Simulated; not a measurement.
ZrW₂: computed properties

All numbers below come from DFT PBE, scalar-relativistic, plane waves, PAW.

Cutoff 420 eV; k points 8×8×8 on the computed 6-atom cell (Γ-centred); Gaussian smearing, width 0.10 eV; no spin polarisation.

The structure is relaxed at this level of theory with its symmetry kept. Whether it is the stable form of this composition wasn't checked.

It takes space group Fd-3m (No. 227, cubic). The conventional cell has a = 7.654 Å, b = 7.654 Å, c = 7.654 Å, α = 90.00°, β = 90.00°, γ = 90.00°. Around Zr (site symmetry -43m) lie 12 W at 3.17 Å and 4 Zr at 3.31 Å. Around W (site symmetry -3m) lie 6 W at 2.71 Å.

* Volume per atom: 18.68 Å³
* Formation energy from the elements' standard states (uncorrected): -0.145 eV/atom
* Kohn–Sham band gap: none (metal)
* Density of states at the Fermi level: 2.63 states/eV per cell
* Löwdin character within 0.5 eV of the Fermi level: W 5d 55 %, Zr 4d 30 %, unprojected 7 %
* Bulk modulus: 213 GPa
* Its pressure derivative: 3.8
* Bader charges (e): Zr (2 in the cell) 1.39, W (4 in the cell) -0.70

Spin-orbit coupling is left out, which matters for the bands of heavy elements.

Cost: 9 runs of about 3.3 core-minutes in all, on Arm Neoverse V1 (shared hosts).